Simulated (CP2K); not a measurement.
# CoO (Fm-3m) in CP2K: notebook

One crystal, CoO, is run at these levels: LDA; tasks: single point, equation of state.

Program: CP2K 2026.2. These are calculated values, not measurements. Logs are shortened: lines on timing, memory, paths and dates and some standing lists are left out, and cuts for length are marked.

### 1 The structure

It takes space group Fm-3m (No. 225, cubic). The conventional cell has a = 4.263 Å, b = 4.263 Å, c = 4.263 Å, α = 90.00°, β = 90.00°, γ = 90.00°. Co (site symmetry m-3m) is surrounded by 6 O at 2.13 Å. Around O (site symmetry m-3m) lie 6 Co at 2.13 Å.

### 2 Single point, LDA, collinear spin, ferromagnetic start, 9.68 Å³/atom

File coo_eos.inp:

```
&GLOBAL
  PROJECT coo_eos
  RUN_TYPE ENERGY_FORCE
  PRINT_LEVEL LOW
&END GLOBAL
&FORCE_EVAL
  METHOD QS
  STRESS_TENSOR ANALYTICAL
  &DFT
    BASIS_SET_FILE_NAME BASIS_MOLOPT_UZH
    POTENTIAL_FILE_NAME GTH_POTENTIALS
    UKS T
    MULTIPLICITY 4
    &MGRID
      CUTOFF 850
      REL_CUTOFF 60
      NGRIDS 4
    &END MGRID
    &QS
      METHOD GPW
      EPS_DEFAULT 1.0E-10
    &END QS
    &KPOINTS
      SCHEME MONKHORST-PACK 11 11 11
      GAMMA_CENTERED T
      SYMMETRY T
      SYMMETRY_BACKEND SPGLIB
    &END KPOINTS
    &SCF
      SCF_GUESS ATOMIC
      EPS_SCF 1.0E-6
      MAX_SCF 150
      ADDED_MOS 13 16
      CHOLESKY OFF
      EPS_EIGVAL 1.0E-7
      &DIAGONALIZATION ON
        ALGORITHM STANDARD
      &END DIAGONALIZATION
      &MIXING ON
        METHOD PULAY_MIXING
        ALPHA 0.4
        BETA 1.5
        NBUFFER 6
      &END MIXING
      &SMEAR ON
        METHOD FERMI_DIRAC
        ELECTRONIC_TEMPERATURE 300.56
      &END SMEAR
    &END SCF
    &XC
      &XC_FUNCTIONAL
        &LDA_X
        &END LDA_X
        &LDA_C_PW
        &END LDA_C_PW
      &END XC_FUNCTIONAL
    &END XC
    &PRINT
      &KPOINTS ON
      &END KPOINTS
      &MULLIKEN ON
      &END MULLIKEN
      &MO ON
        ENERGIES T
        OCCUPATION_NUMBERS T
        &EACH
          QS_SCF 0
        &END EACH
        ADD_LAST NUMERIC
      &END MO
    &END PRINT
  &END DFT
  &SUBSYS
    &CELL
      A 3.0143962082 0.0000000000 0.0000000000
      B 1.5071981041 2.6105436934 0.0000000000
      C 1.5071981041 0.8701812311 2.4612441976
      PERIODIC XYZ
    &END CELL
    &COORD
      SCALED
      Co  0.0000000000 0.0000000000 0.0000000000
      O   0.5000000000 0.5000000000 0.5000000000
    &END COORD
    &KIND Co
      BASIS_SET TZVP-MOLOPT-PBE-GTH-q17
      POTENTIAL GTH-PADE-q17
      MAGNETIZATION 2.0
    &END KIND
    &KIND O
      BASIS_SET TZVP-MOLOPT-PBE-GTH-q6
      POTENTIAL GTH-PADE-q6
    &END KIND
    &PRINT
      &ATOMIC_COORDINATES ON
      &END ATOMIC_COORDINATES
      &CELL ON
      &END CELL
      &SYMMETRY ON
      &END SYMMETRY
    &END PRINT
  &END SUBSYS
  &PRINT
    &FORCES ON
    &END FORCES
    &STRESS_TENSOR ON
    &END STRESS_TENSOR
  &END PRINT
&END FORCE_EVAL
```

Potentials or basis: GTH_POTENTIALS Co GTH-PADE-q17, O GTH-PADE-q6; TZVP-MOLOPT-PBE-GTH basis.

On the command line:

```console
> OMP_NUM_THREADS=1 cp2k.psmp -i coo_eos.inp -o coo_eos.out
```

coo_eos.out:

```text

 CP2K| version string:                                       CP2K version 2026.2
 CP2K| Input file name                                               coo_eos.inp

 GLOBAL| Force Environment number                                              1
 GLOBAL| Basis set file name                                    BASIS_MOLOPT_UZH
 GLOBAL| Potential file name                                      GTH_POTENTIALS
 GLOBAL| MM Potential file name                                     MM_POTENTIAL
 GLOBAL| Coordinate file name                                      __STD_INPUT__
 GLOBAL| Method name                                                        CP2K
 GLOBAL| Project name                                                    coo_eos
 GLOBAL| Run type                                                   ENERGY_FORCE
 GLOBAL| FFT library                                                       FFTW3
 GLOBAL| Diagonalization library                                       ScaLAPACK
 GLOBAL| Cholesky decomposition library                                ScaLAPACK
 GLOBAL| DGEMM library                                                      BLAS
 GLOBAL| Direct generalized diagonalization requested                          F
 GLOBAL| Matrix multiplication library                                 ScaLAPACK
 GLOBAL| Global print level                                                  LOW
 GLOBAL| Total number of message passing processes                             1
 GLOBAL| Number of threads for this process                                    1
 GLOBAL| CPU model name                          AMD EPYC 7R43 64-Core Processor

 CELL| Volume [angstrom^3]:                                            19.368055
 CELL| Vector a [angstrom]:       3.014     0.000     0.000   |a| =     3.014396
 CELL| Vector b [angstrom]:       1.507     2.611     0.000   |b| =     3.014396
 CELL| Vector c [angstrom]:       1.507     0.870     2.461   |c| =     3.014396
 CELL| Angle (b,c), alpha [degree]:                                    60.000000
 CELL| Angle (a,c), beta  [degree]:                                    60.000000
 CELL| Angle (a,b), gamma [degree]:                                    60.000000
 CELL| Numerically orthorhombic:                                              NO
 CELL| Periodicity                                                           XYZ

 CELL_REF| Volume [angstrom^3]:                                        19.368055
 CELL_REF| Vector a [angstrom     3.014     0.000     0.000   |a| =     3.014396
 CELL_REF| Vector b [angstrom     1.507     2.611     0.000   |b| =     3.014396
 CELL_REF| Vector c [angstrom     1.507     0.870     2.461   |c| =     3.014396
 CELL_REF| Angle (b,c), alpha [degree]:                                60.000000
 CELL_REF| Angle (a,c), beta  [degree]:                                60.000000
 CELL_REF| Angle (a,b), gamma [degree]:                                60.000000
 CELL_REF| Numerically orthorhombic:                                          NO
 CELL_REF| Periodicity                                                       XYZ
[... 9 lines left out ...]
 TOTAL NUMBERS AND MAXIMUM NUMBERS

  Total number of            - Atomic kinds:                                   2
                             - Atoms:                                          2
                             - Shell sets:                                     2
                             - Shells:                                        18
                             - Primitive Cartesian functions:                 11
                             - Cartesian basis functions:                     59
                             - Spherical basis functions:                     52

  Maximum angular momentum of- Orbital basis functions:                        3
                             - Local part of the GTH pseudopotential:          2
                             - Non-local part of the GTH pseudopotential:      3

 MODULE QUICKSTEP: ATOMIC COORDINATES IN ANGSTROM

[... 32 lines left out ...]
     9 Pulay/Diag. 0.40E+00   20.2     0.00016985      -161.3762101356  4.82E-03
    10 Pulay/Diag. 0.40E+00   20.6     0.00005222      -161.3766875776 -4.77E-04
    11 Pulay/Diag. 0.40E+00   20.8     0.00009375      -161.3772035526 -5.16E-04
    12 Pulay/Diag. 0.40E+00   19.6     0.00001400      -161.3769192468  2.84E-04
    13 Pulay/Diag. 0.40E+00   18.4     0.00001216      -161.3770569722 -1.38E-04
    14 Pulay/Diag. 0.40E+00   18.6     0.00000355      -161.3771593511 -1.02E-04
    15 Pulay/Diag. 0.40E+00   18.8     0.00000102      -161.3771938437 -3.45E-05
    16 Pulay/Diag. 0.40E+00   16.3     0.00000041      -161.3771815815  1.23E-05

  *** SCF run converged in    16 steps ***

  Electronic density on regular grids:        -22.9999999801        0.0000000199
  Core density on regular grids:               22.9999999995       -0.0000000005
  Total charge density on r-space grids:        0.0000000194
  Total charge density g-space grids:           0.0000000194

  Overlap energy of the core charge distribution:               0.00000000000000
  Self energy of the core charge distribution:               -270.66094212860082
  Core Hamiltonian energy:                                     76.43514826787683
  Hartree energy:                                              51.09761417752782
  Exchange-correlation energy:                                -18.24874176539923
  Electronic entropic energy:                                  -0.00026013330347
  Fermi energy:                                                 0.38060678702918

  Total energy:                                              -161.37718158152990
  Total energy (extrapolated to T->0):                       -161.37705151487816

 MO| ALPHA EIGENVALUES AND OCCUPATION NUMBERS FOR K POINT 1
 MO|
 MO|  Index      Eigenvalue [a.u.]        Eigenvalue [eV]             Occupation
 MO|      1              -3.147465             -85.646872               1.000000
 MO|      2              -1.798167             -48.930605               1.000000
 MO|      3              -1.797586             -48.914812               1.000000
 MO|      4              -1.797586             -48.914812               1.000000
 MO|      5              -0.317195              -8.631302               1.000000
 MO|      6               0.070338               1.913982               1.000000
[... 439 lines left out ...]
 MO|     25               1.965467              53.483078               0.000000
 MO|     26               1.981016              53.906174               0.000000
 MO| Sum:                                                               9.002383
 MO| E(Fermi):            0.380607 a.u.         10.356837 eV

 [... the levels of further k-points ...]

  Integrated spin density:                                          2.9999809905
  Integrated absolute spin density:                                 3.0184738583

 !-----------------------------------------------------------------------------!
                     Mulliken Population Analysis

 #  Atom  Element  Kind  Atomic population (alpha,beta) Net charge  Spin moment
       1     Co       1         9.409233     6.740159     0.850607     2.669074
       2     O        2         3.590757     3.259850    -0.850607     0.330907
 # Total charge and spin       12.999990    10.000010    -0.000000     2.999981

 !-----------------------------------------------------------------------------!

 ENERGY| Total FORCE_EVAL ( QS ) energy [hartree]           -161.377185348852436

 FORCES| Atomic forces [hartree/bohr]
 FORCES|   Atom     x               y               z               |f|
 FORCES|      1  5.76538805E-14  3.70489225E-15 -1.81447913E-14   6.05551783E-14
 FORCES|      2  1.42269788E-15 -7.30442658E-15  4.67810218E-15   8.78995773E-15
 FORCES| Sum     5.90765784E-14 -3.59953432E-15 -1.34666891E-14
 FORCES| Total atomic force                                       6.06988507E-14

 STRESS| Analytical stress tensor [bar]
 STRESS|                        x                   y                   z
 STRESS|      x       -1.89511966939E+05   8.25168997612E-02   5.84129330281E-02
 STRESS|      y        8.25168997612E-02  -1.89512061726E+05   3.24038728487E-02
 STRESS|      z        5.84129330281E-02   3.24038728487E-02  -1.89512083497E+05
 STRESS| 1/3 Trace                                            -1.89512037387E+05
 STRESS| Determinant                                          -6.80628925415E+15

 STRESS| Eigenvectors and eigenvalues of the analytical stress tensor [bar]
 STRESS|                        1                   2                   3
 STRESS| Eigenvalues  -1.89512109972E+05  -1.89512106739E+05  -1.89511895452E+05
 STRESS|      x          -0.572449971808     -0.075023631470      0.816500143600
 STRESS|      y           0.734989987882     -0.488348209835      0.470431444170
 STRESS|      z           0.363442908157      0.869417897603      0.334696536937
```

It took 5.3 min on 1 thread of AMD EPYC 7R43 (Zen 3), shared host; peak memory 0.44 GiB.

Results:

```yaml
Free_energy: -4391.2965 eV
Pressure: -19.0 GPa
Net_moment: 3.00 μB per cell
Absolute_moment: 3.02 μB per cell
Site_moments: Co +2.67; O +0.33 μB
Mulliken_charges: Co +0.85; O -0.85 e
```

Caveat: Mulliken charges move with the basis; the basis of atomic orbitals isn't converged, which shifts pressures, moduli and gaps; a cell with one magnetic atom can't hold antiferromagnetic order, which such compounds often take.

### 3 Single point, LDA, collinear spin, ferromagnetic start, 9.49 Å³/atom (volume scaled by 0.98)

coo_eos.inp, as its differences from that of step 2:

```diff
@@ -13,2 +13,3 @@
     MULTIPLICITY 4
+    WFN_RESTART_FILE_NAME previous-RESTART.kp
     &MGRID
@@ -29,3 +30,3 @@
     &SCF
-      SCF_GUESS ATOMIC
+      SCF_GUESS RESTART
       EPS_SCF 1.0E-6
@@ -74,5 +75,5 @@
     &CELL
-      A 3.0143962082 0.0000000000 0.0000000000
-      B 1.5071981041 2.6105436934 0.0000000000
-      C 1.5071981041 0.8701812311 2.4612441976
+      A 2.9941647516 0.0000000000 0.0000000000
+      B 1.4970823758 2.5930227380 0.0000000000
+      C 1.4970823758 0.8643409126 2.4447252824
       PERIODIC XYZ
```

Potentials or basis: GTH_POTENTIALS Co GTH-PADE-q17, O GTH-PADE-q6; TZVP-MOLOPT-PBE-GTH basis.

On the command line:

```console
> OMP_NUM_THREADS=1 cp2k.psmp -i coo_eos.inp -o coo_eos.out
```

Wall time 3.5 min (1 thread of AMD EPYC 7R43 (Zen 3), shared host); peak memory 0.44 GiB.

The run converged. Its results:

| Item | Value |
| --- | --- |
| Free energy | -4391.3384 eV |
| Pressure | -15.6 GPa |
| Net moment | 3.00 μB per cell |
| Absolute moment | 3.02 μB per cell |
| Site moments | Co +2.67; O +0.33 μB |
| Mulliken charges | Co +0.84; O -0.84 e |

Caveat: Mulliken charges move with the basis; the basis of atomic orbitals isn't converged, which shifts pressures, moduli and gaps; a cell with one magnetic atom can't hold antiferromagnetic order, which such compounds often take.

### 4 Single point, LDA, collinear spin, ferromagnetic start, 9.88 Å³/atom (volume scaled by 1.02)

coo_eos.inp, as its differences from that of step 3:

```diff
@@ -75,5 +75,5 @@
     &CELL
-      A 2.9941647516 0.0000000000 0.0000000000
-      B 1.4970823758 2.5930227380 0.0000000000
-      C 1.4970823758 0.8643409126 2.4447252824
+      A 3.0343596788 0.0000000000 0.0000000000
+      B 1.5171798394 2.6278325661 0.0000000000
+      C 1.5171798394 0.8759441887 2.4775443031
       PERIODIC XYZ
```

On the command line:

```console
> OMP_NUM_THREADS=1 cp2k.psmp -i coo_eos.inp -o coo_eos.out
```

Wall time 4.8 min (1 thread of AMD EPYC 7R43 (Zen 3), shared host); peak memory 0.44 GiB.

The run converged. Its results:

```yaml
Free_energy: -4391.2471 eV
Pressure: -21.9 GPa
Net_moment: 3.00 μB per cell
Absolute_moment: 3.02 μB per cell
Site_moments: Co +2.67; O +0.33 μB
Mulliken_charges: Co +0.86; O -0.86 e
```

Caveat: Mulliken charges move with the basis; the basis of atomic orbitals isn't converged, which shifts pressures, moduli and gaps; a cell with one magnetic atom can't hold antiferromagnetic order, which such compounds often take.

### 5 Single point, LDA, collinear spin, ferromagnetic start, 9.30 Å³/atom (volume scaled by 0.96)

coo_eos.inp, as its differences from that of step 4:

```diff
@@ -75,5 +75,5 @@
     &CELL
-      A 3.0343596788 0.0000000000 0.0000000000
-      B 1.5171798394 2.6278325661 0.0000000000
-      C 1.5171798394 0.8759441887 2.4775443031
+      A 2.9736561302 0.0000000000 0.0000000000
+      B 1.4868280651 2.5752617509 0.0000000000
+      C 1.4868280651 0.8584205836 2.4279800632
       PERIODIC XYZ
```

On the command line:

```console
> OMP_NUM_THREADS=1 cp2k.psmp -i coo_eos.inp -o coo_eos.out
```

Wall time 4 min (1 thread of AMD EPYC 7R43 (Zen 3), shared host); peak memory 0.44 GiB.

Results (log left out):

```
Free energy      : -4391.3718 eV
Pressure         : -11.9 GPa
Net moment       : 3.00 μB per cell
Absolute moment  : 3.02 μB per cell
Site moments     : Co +2.66; O +0.33 μB
Mulliken charges : Co +0.82; O -0.82 e
```

Caveat: Mulliken charges move with the basis; the basis of atomic orbitals isn't converged, which shifts pressures, moduli and gaps; a cell with one magnetic atom can't hold antiferromagnetic order, which such compounds often take.

### 6 Single point, LDA, collinear spin, ferromagnetic start, 10.07 Å³/atom (volume scaled by 1.04)

coo_eos.inp, as its differences from that of step 5:

```diff
@@ -75,5 +75,5 @@
     &CELL
-      A 2.9736561302 0.0000000000 0.0000000000
-      B 1.4868280651 2.5752617509 0.0000000000
-      C 1.4868280651 0.8584205836 2.4279800632
+      A 3.0540638652 0.0000000000 0.0000000000
+      B 1.5270319326 2.6448968921 0.0000000000
+      C 1.5270319326 0.8816322973 2.4936327039
       PERIODIC XYZ
```

Potentials or basis: GTH_POTENTIALS Co GTH-PADE-q17, O GTH-PADE-q6; TZVP-MOLOPT-PBE-GTH basis.

On the command line:

```console
> OMP_NUM_THREADS=1 cp2k.psmp -i coo_eos.inp -o coo_eos.out
```

Run time: 4.5 min. Hardware: 1 thread of AMD EPYC 7R43 (Zen 3), shared host; peak memory 0.42 GiB.

Results (log left out):

* Free energy: -4391.1910 eV
* Pressure: -24.5 GPa
* Net moment: 3.00 μB per cell
* Absolute moment: 3.02 μB per cell
* Site moments: Co +2.67; O +0.33 μB
* Mulliken charges: Co +0.88; O -0.88 e

Caveat: Mulliken charges move with the basis; the basis of atomic orbitals isn't converged, which shifts pressures, moduli and gaps; a cell with one magnetic atom can't hold antiferromagnetic order, which such compounds often take.

### 7 Single point, LDA, collinear spin, ferromagnetic start, 9.10 Å³/atom (volume scaled by 0.94)

coo_eos.inp, as its differences from that of step 6:

```diff
@@ -75,5 +75,5 @@
     &CELL
-      A 3.0540638652 0.0000000000 0.0000000000
-      B 1.5270319326 2.6448968921 0.0000000000
-      C 1.5270319326 0.8816322973 2.4936327039
+      A 2.9528606517 0.0000000000 0.0000000000
+      B 1.4764303259 2.5572523382 0.0000000000
+      C 1.4764303259 0.8524174461 2.4110006261
       PERIODIC XYZ
```

On the command line:

```console
> OMP_NUM_THREADS=1 cp2k.psmp -i coo_eos.inp -o coo_eos.out
```

Run time: 6.9 min. Hardware: 1 thread of AMD EPYC 7R43 (Zen 3), shared host; peak memory 0.44 GiB.

It converged, with:

| Quantity | Value |
| --- | --- |
| Free energy | -4391.3956 eV |
| Pressure | -7.8 GPa |
| Net moment | 2.99 μB per cell |
| Absolute moment | 3.01 μB per cell |
| Site moments | Co +2.66; O +0.33 μB |
| Mulliken charges | Co +0.80; O -0.80 e |

Caveat: Mulliken charges move with the basis; the basis of atomic orbitals isn't converged, which shifts pressures, moduli and gaps; a cell with one magnetic atom can't hold antiferromagnetic order, which such compounds often take.

### 8 Single point, LDA, collinear spin, ferromagnetic start, 10.27 Å³/atom (volume scaled by 1.06)

coo_eos.inp, as its differences from that of step 7:

```diff
@@ -75,5 +75,5 @@
     &CELL
-      A 2.9528606517 0.0000000000 0.0000000000
-      B 1.4764303259 2.5572523382 0.0000000000
-      C 1.4764303259 0.8524174461 2.4110006261
+      A 3.0735170257 0.0000000000 0.0000000000
+      B 1.5367585129 2.6617438233 0.0000000000
+      C 1.5367585129 0.8872479411 2.5095161430
       PERIODIC XYZ
```

On the command line:

```console
> OMP_NUM_THREADS=1 cp2k.psmp -i coo_eos.inp -o coo_eos.out
```

Run time: 3.2 min. Hardware: 1 thread of AMD EPYC 7R43 (Zen 3), shared host; peak memory 0.42 GiB.

It converged, with:

```yaml
Free_energy: -4391.1291 eV
Pressure: -26.7 GPa
Net_moment: 3.00 μB per cell
Absolute_moment: 3.02 μB per cell
Site_moments: Co +2.67; O +0.33 μB
Mulliken_charges: Co +0.89; O -0.89 e
```

Caveat: Mulliken charges move with the basis; the basis of atomic orbitals isn't converged, which shifts pressures, moduli and gaps; a cell with one magnetic atom can't hold antiferromagnetic order, which such compounds often take.

### 9 Equation of state, LDA, collinear spin, ferromagnetic start

Potentials or basis: GTH_POTENTIALS Co GTH-PADE-q17, O GTH-PADE-q6; TZVP-MOLOPT-PBE-GTH basis.

No new run: the results of the series are fitted here.

What came out:

```
Equilibrium volume : 8.80 Å³/atom (rough: see the caveat)
Bulk modulus       : 246 GPa (rough)
```

Energy against volume, from the lowest point:
```tsv
volume (Å³/atom)	energy (meV/atom)
9.103	0.00
9.297	11.91
9.490	28.59
9.684	49.54
9.878	74.26
10.071	102.30
10.265	133.28
```

Caveat: the minimum lies near or beyond the end of the volumes run; the basis of atomic orbitals isn't converged, which shifts pressures, moduli and gaps.
